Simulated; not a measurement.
The system is AlPt.

```
Pt Al
1.0
     3.09155    0.00000    0.00000
     0.00000    3.09155    0.00000
     0.00000    0.00000    3.09155
Pt Al
1 1
Direct
  0.50000 0.50000 0.50000
  0.00000 0.00000 0.00000
```

Measurements of this composition are mostly on another form, of space group No. 198.

Base run:

```yaml
Program: an electronic-structure code
Functional: BLYP
Potentials_or_basis: all-electron LAPW, scalar-relativistic
Cutoff: 229 eV (chosen from the basis error)
Basis_error_allowed: 0.001 eV/atom
k_mesh: 9 × 9 × 9
Occupations: fermi-dirac, width 0.05 eV
Spin: no spin polarisation
```

Its results: pressure 6.9 GPa.

Problem. The run is repeated on the same cell with these changes: functional from BLYP to r2SCAN. What comes out?

Solution. Pressure -4.6 GPa.

Wall times with 2 atoms in the input: BLYP band structure, 13 s; r2SCAN band structure, 16 s. They ran on one thread of Arm Neoverse V1. Each time covers all that its run computed. The hosts were shared with other jobs. The program was a development build.
